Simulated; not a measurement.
Crystal: CaHBr.

```
CELL_PARAMETERS angstrom
3.85800 0.00000 0.00000
0.00000 3.85800 0.00000
0.00000 0.00000 7.91100
ATOMIC_POSITIONS crystal
Br 0.50000 0.00000 0.33000
Br 0.00000 0.50000 0.67000
Ca 0.50000 0.00000 0.86000
Ca 0.00000 0.50000 0.14000
H 0.50000 0.50000 0.00000
H 0.00000 0.00000 0.00000
```

- Program: an electronic-structure code
- Task: relaxation of cell and atoms
- Functional: LDA
- Potentials or basis: built-in PAW
- Cutoff: 420 eV (not typed: the program's choice for these potentials)
- k mesh: 7 × 7 × 4
- Occupations: fermi-dirac, width 0.05 eV
- Spin: no spin polarisation

At the start: volume 19.62 Å³/atom.

Task: How do energy, volume and symmetry change on relaxing?

Result: It ends after 8 steps and the volume is 17.68 Å³/atom (-9.9 %); space group P4/nmm (No. 129, to 0.05 Å).

Step by step:
| step | energy change (eV) | largest force (eV/Å) | volume (Å³) |
| --- | --- | --- | --- |
| 1 | 0.0000 | 1.1156 | 117.75 |
| 2 | -0.2632 | 0.2483 | 114.45 |
| 3 | -0.3121 | 0.1280 | 106.36 |
| 4 | -0.3212 | 0.0335 | 107.38 |
| 5 | -0.3223 | 0.0149 | 106.86 |
| 6 | -0.3228 | 0.0052 | 106.59 |
| 7 | -0.3234 | 0.0027 | 106.06 |
| 8 | -0.3206 | 0.0030 | 106.06 |

Final structure:
```
Br Ca H
1.0
     3.77788    0.00000    0.00000
     0.00000    3.77788    0.00000
     0.00000    0.00000    7.43136
Br Ca H
2 2 2
Direct
  0.50000 0.00000 0.33600
  0.00000 0.50000 0.66400
  0.50000 0.00000 0.83070
  0.00000 0.50000 0.16930
  0.50000 0.50000 0.00000
  0.00000 0.00000 0.00000
```

Caveat: the plane-wave basis is chosen anew once the cell has moved, so the energies of steps on either side of that aren't comparable; the PAW data sets come from PBE, with cores solved anew for the run's functional, which leaves a small shift of forces and pressure.

Time and hardware: a run of the LDA cell relaxation behind this (6 atoms in its input) took 62 s (wall time) on 2 threads of Intel Xeon at 2.5 GHz (Skylake/Cascade Lake), with a peak memory of 0.42 GiB. The command was `dft run input.yaml --threads 2 --pin off --max-ram 5632MiB --backend cpu --events-out ev --progress --plain --runs-dir out`. The host was shared, so the time is rough. The program was a development build.
